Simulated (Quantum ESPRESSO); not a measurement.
Something may be wrong with this Quantum ESPRESSO 7.5 calculation of TiGa.

The input pw.in:

```
&CONTROL
  calculation = 'scf'
  prefix = 'pwscf'
  outdir = './tmp'
  pseudo_dir = './pseudo'
  tprnfor = .true.
  tstress = .true.
  disk_io = 'low'
/
&SYSTEM
  ibrav = 0
  nat = 4
  ntyp = 2
  ecutwfc = 114
  nbnd = 44
  input_dft = 'pbe'
  occupations = 'smearing'
  smearing = 'mp'
  degauss = 0.01469973
/
&ELECTRONS
  conv_thr = 8d-10
  electron_maxstep = 80
  mixing_beta = 0.5
/
ATOMIC_SPECIES
Ti    47.8670 Ti.upf
Ga    69.7230 Ga.upf
CELL_PARAMETERS angstrom
   2.7850503900   -0.0032777200   -0.0209976300
  -0.0032777200    2.8207031400   -0.0177835600
  -0.0593722900   -0.0502842600    7.8666652100
ATOMIC_POSITIONS crystal
Xx     0.4965907700    0.4998623800    0.2492068600
Ti     0.4991480300    0.4939577000    0.7517531900
Ga     0.0087628400    0.0012159400    0.9998875300
Ga     0.9954983600    0.0049639800    0.4991524200
K_POINTS automatic
7 6 3 0 0 0
```

Potentials or basis: PseudoDojo 0.4 SR PBEsol stringent.

The run is started by

```sh
$ OMP_NUM_THREADS=1 pw.x -in pw.in > pw.out
```

pw.out:

```text
This program is part of the open-source Quantum ESPRESSO suite
     for quantum simulation of materials; please cite
         "P. Giannozzi et al., J. Phys.:Condens. Matter 21 395502 (2009);
         "P. Giannozzi et al., J. Phys.:Condens. Matter 29 465901 (2017);
         "P. Giannozzi et al., J. Chem. Phys. 152 154105 (2020);
     in publications or presentations arising from this work. More details at

 %%%%%%%%%%%%%%%%%%%%%%%%%%%%%%%%%%%%%%%%%%%%%%%%%%%%%%%%%%%%%%%%%%%%%%%%%%%%%%
     Error in routine read_cards (1):
     species Xx in ATOMIC_POSITIONS is nonexistent
 %%%%%%%%%%%%%%%%%%%%%%%%%%%%%%%%%%%%%%%%%%%%%%%%%%%%%%%%%%%%%%%%%%%%%%%%%%%%%%

     stopping ...
```

Problem. How did it end, and where is the flaw?

Solution. The program refused the input. The input holds a flaw that was put in on purpose: atom of an undeclared species.

Time and hardware: the Quantum ESPRESSO run behind this (4 atoms in its input) lasted 0.01 s of wall time on one thread of AMD EPYC 9R45 (Zen 5). The host was shared with other jobs, which can slow a run.
